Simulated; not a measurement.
# How much do the gradients of Cs2TiI6O18 depend on the method?

Cell: a measured structure from the Crystallography Open Database (COD), ions relaxed with PBE at fixed cell.

Space group R-3:H (No. 148); a = 11.6726, c = 11.6399 Å, γ = 120.00°.

```
site  Wyckoff  site symmetry       x       y       z
  Cs       6c             3.  0.0000  0.0000  0.1643
  Ti       3b            -3.  0.0000  0.0000  0.5000
   I      18f              1  0.3106  0.0477  0.3916
 O10      18f              1  0.1491  0.0471  0.3964
 O16      18f              1  0.3695  0.1288  0.5315
 O22      18f              1  0.3916  0.1897  0.2960
```

One atom of each set is listed; the run and its k-mesh use a cell of 27 atoms with edges of 7.78, 7.78, 7.78 Å.

First run. Method: Kohn–Sham DFT, PBE, plane waves and PAW, scalar-relativistic, 420 eV cutoff, Γ-centred 3×3×3 k-points, Fermi–Dirac smearing 0.02 eV.

```tsv
site	V_zz (10²¹ V/m²)	η
Cs	3.79	0.00
Ti	-0.33	0.00
I	-50.9	0.33
O10	12.74	0.10
O16	13.61	0.10
O22	15.40	0.10
```

Second run. The same atoms and settings, except that the functional is r2SCAN and the cutoff is 500 eV.

Question: Given the first result, estimate the second.

Answer: 

```csv
site,V_zz,η,change of V_zz
Cs,3.63,0.00,-0.16
Ti,-0.35,0.00,-0.02
I,-54.3,0.35,-3.36
O10,13.34,0.10,+0.60
O16,14.40,0.09,+0.79
O22,16.17,0.08,+0.77
```

The largest change of V_zz is on I, from -50.9 to -54.3. In per cent, |V_zz| changes by -4 on Cs, +7 on I, +5 to +6 on O (all sites that start above 0.5).

Without spin–orbit coupling the gradients at and beside I can be off by some per cent, at some sites by more.
For the second run: The largest force is 0.9 eV/Å, so the atoms aren't at the calculated equilibrium and relaxing them would move these values. With these PAW files V_zz is typically within 2 to 3 % of all-electron values, but misses above 10 % occur on I.

Time and hardware: of two timed runs behind this (inputs of 27 atoms), the shorter took 46 s of wall time and the longer 87 s, on 2 threads of Arm Neoverse V2. Launch command: `dft run input.yaml --threads 2 --pin off --max-ram 5120MiB --backend cpu --events-out ev --progress --plain --runs-dir out`. The hosts were shared, and the program was a development build.
